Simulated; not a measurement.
# Calculated ³³S NMR of the central transition for SnS

Cell: a computed structure from the Materials Project (it need not be an observed phase) whose atoms were relaxed with PBE, the cell held.

Space group Pnma (No. 62); a = 11.3920, b = 3.9569, c = 4.5328 Å.

| site | Wyckoff | site symmetry | x | y | z |
| --- | --- | --- | --- | --- | --- |
| Sn | 4c | .m. | 0.6204 | 0.2500 | 0.3629 |
| S | 4c | .m. | 0.3503 | 0.2500 | 0.0244 |

One atom of each set is listed.

The numbers come from a DFT calculation (PBE, plane waves and PAW, scalar-relativistic, 420 eV cutoff, Γ-centred 3×8×7 k-points, Fermi–Dirac smearing 0.01 eV).

³³S has I = 3/2 and Q = -69.40 mb (Pyykkö 2018); at 18.8 T its Larmor frequency is ν₀ = 61.5 MHz. Only the quadrupole interaction is simulated: positions count from each site's isotropic chemical shift, and shift anisotropy, dipolar and J coupling are left out.

(1) Give C_Q, η, the quadrupolar product P_Q = |C_Q|(1 + η²/3)^½, the second-order isotropic shift and the breadth of the pattern (static powder) for each S site.

Results:

(1) 

| site | first shell | C_Q (MHz) | η | P_Q (MHz) | δ_QIS (ppm) | breadth (kHz) |
| --- | --- | --- | --- | --- | --- | --- |
| S | 3 Sn at 2.67 Å | 6.36 | 0.09 | 6.37 | -268 | 92.7 |

δ_QIS = −(ν_Q²/30ν₀²)[I(I+1) − 3/4](1 + η²/3) × 10⁶ ppm with ν_Q = 3|C_Q|/[2I(2I−1)]; it falls as 1/B₀² in ppm, and the breadth as 1/B₀ in kHz.

Without spin–orbit coupling (the program notes it for Sn) the gradients can shift by some per cent, and by up to a factor of two, as the program warns.

Cost: the run behind this (8 atoms in its input) took 2.8 min on one thread of Arm Neoverse N1, with a peak memory of 0.63 GiB. The command was `dft run input.yaml --threads 1 --pin off --max-ram 3072MiB --backend cpu --events-out ev --progress --plain --runs-dir out`. The host was shared, and the program was a development build.
